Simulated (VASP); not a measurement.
The system is GeAs.

```
Ge As
1.0
    -1.85750    1.85750    2.91600
     1.85750   -1.85750    2.91600
     1.85750    1.85750   -2.91600
Ge As
1 1
Direct
  0.00000 0.00000 0.00000
  0.41400 0.41400 0.00000
```

Measurements of this composition are mostly on another form, of space group No. 12.

* Program: VASP 6.6.1
* Task: relaxation of cell and atoms
* Functional: PBE
* Potentials or basis: VASP PAW PBE potentials, release 64 (Ge_d, As)
* Cutoff: 520 eV
* k mesh: 10 × 10 × 10
* Occupations: gaussian, width 0.1 eV
* Spin: no spin polarisation

At the start: pressure 3.7 GPa; volume 20.12 Å³/atom.

Problem. Where does the relaxation end?

Solution. Over 14 steps the energy falls by 22.8 meV/atom and the volume is 21.09 Å³/atom (+4.8 %); space group I4mm (No. 107, to 0.05 Å).

The path:
```
step  energy change (eV)  largest force (eV/Å)  pressure (GPa)  volume (Å³)
   1              0.0000                0.7010            3.71        40.24
   2             -0.0296                0.3742           -1.50        43.00
   3             -0.0452                0.0520            0.24        41.89
   4             -0.0452                0.0398            0.51        41.86
   5             -0.0454                0.0090           -0.03        42.17
   6             -0.0454                0.0258           -0.03        42.01
   7             -0.0455                0.0144            0.11        42.01
   8             -0.0456                0.0070            0.15        42.00
   9             -0.0456                0.0073            0.03        42.02
  10             -0.0456                0.0074            0.10        42.03
  11             -0.0456                0.0075            0.07        42.04
  12             -0.0457                0.0076           -0.02        42.06
  13             -0.0457                0.0083            0.02        42.10
  14             -0.0457                0.0097            0.00        42.18
```

Final structure:
```
Ge As
1.0
    -1.86781    1.86781    3.02259
     1.86781   -1.86781    3.02259
     1.86781    1.86781   -3.02259
Ge As
1 1
Direct
  0.99797 0.99797 0.00000
  0.41603 0.41603 0.00000
```

Timing: the PBE cell relaxation behind this (2 atoms in its input) took 3.8 min of wall time on one MPI rank of Intel Xeon Platinum 8488C (Sapphire Rapids). The command was `mpirun -np 1 vasp_std > vasp.out`. The host was shared with other jobs, which can slow a run.
